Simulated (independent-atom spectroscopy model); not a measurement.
Simulated survey. Each area is atoms × Dirac-Hartree-Slater cross section × dipole angular factor (unpolarised light) × TPP-2M mean free path, with flat transmission and tabulated elemental binding energies, so there are no chemical shifts. The TPP-2M gap parameter is set to 0, which shortens the paths if the solid is an insulator. Listed are full shells bound by more than 14 eV, with kinetic energy above 150 eV and area above 1 % of the strongest (a doublet is listed only if both partners pass the cuts on binding and kinetic energy, and then whole if its stronger partner passes 1 %); Auger lines and the 2s levels of N, O and F are left out, and shallow levels are bands in real solids. Conditions: photon energy 1253.6 eV, 54.7° between source and analyser; density 2.243 g/cm³.

Question: Which composition gives this spectrum?

| binding energy (eV) | relative intensity |
| --- | --- |
| 54.7 | 1.5 |
| 532.0 | 100.0 |

In this model the signal per atom, relative to the largest, is 0.0307 for the peak at 54.7, 1.00 for the peak at 532.0.

A. LiO₈
B. LiO₂
C. LiO
D. Li₂O

Answer: B. Assignments: 54.7 Li 1s, 532.0 O 1s. Intensity over signal per atom gives Li 1.5/0.0307 ≈ 50, O 100.0/1.00 ≈ 100, in the ratio 1 : 2.
